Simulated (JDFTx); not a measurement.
The system is SrC2.

```
Sr C
1.0
    -2.05715    2.05715    3.38300
     2.05715   -2.05715    3.38300
     2.05715    2.05715   -3.38300
Sr C
1 2
Direct
  0.00000 0.00000 0.00000
  0.58800 0.58800 0.00000
  0.41200 0.41200 0.00000
```

| Quantity | Value |
| --- | --- |
| Program | JDFTx 1.7.0 (patched build) |
| Task | relaxation of cell and atoms |
| Functional | r2SCAN |
| Potentials or basis | SG15-PBE-1.2 with smoothed tails |
| Cutoff | 1361 eV |
| Density cutoff | 10885 eV |
| k mesh | 4 × 4 × 4 |
| Occupations | fermi-dirac, width 0.05 eV |
| Spin | no spin polarisation |

At the start: pressure 5.6 GPa; volume 19.09 Å³/atom.

Problem. How do energy, volume and symmetry change on relaxing?

Solution. Over 11 steps the energy falls by 54.7 meV/atom and the volume is 19.02 Å³/atom (-0.4 %); space group I4/mmm (No. 139, to 0.05 Å).

The path:
| step | energy change (eV) | largest force (eV/Å) | pressure (GPa) | volume (Å³) |
| --- | --- | --- | --- | --- |
| 1 | 0.0000 | 5.7251 | 5.55 | 57.27 |
| 2 | -0.0735 | 3.4261 | -3.80 | 57.48 |
| 3 | -0.1595 | 0.7984 | -1.00 | 57.39 |
| 4 | -0.1636 | 0.0862 | -0.08 | 57.36 |
| 5 | -0.1637 | 0.0039 | -0.17 | 57.36 |
| 6 | -0.1638 | 0.0067 | -0.16 | 57.33 |
| 7 | -0.1641 | 0.1156 | -0.19 | 57.19 |
| 8 | -0.1642 | 0.0591 | -0.05 | 57.05 |
| 9 | -0.1642 | 0.0591 | -0.05 | 57.05 |
| 10 | -0.1642 | 0.0432 | 0.06 | 57.05 |
| 11 | -0.1642 | 0.0035 | 0.02 | 57.05 |

Final structure:
```yaml
crystal:
  lattice:
    - [-2.04819, 2.04819, 3.39959]
    - [2.04819, -2.04819, 3.39959]
    - [2.04819, 2.04819, -3.39959]
  atoms:
    - { symbol: Sr, position: [0.00000, 0.00000, 0.00000] }
    - { symbol: C, position: [0.59204, 0.59204, 0.00000] }
    - { symbol: C, position: [0.40796, 0.40796, 0.00000] }
```

Caveat: the k mesh is coarse (spacing up to 0.54 Å⁻¹), so the values aren't converged; meta-GGA forces are noisy on this grid; the potentials were made for another functional, which shifts forces and pressure.

Run time: the r2SCAN cell relaxation behind this (3 atoms in its input) took 15 min (wall time) on 2 threads of Arm Neoverse V2. Command: `jdftx -c 2 -i SrC2.in -o SrC2.out`. The host was shared with other jobs, which can slow a run.
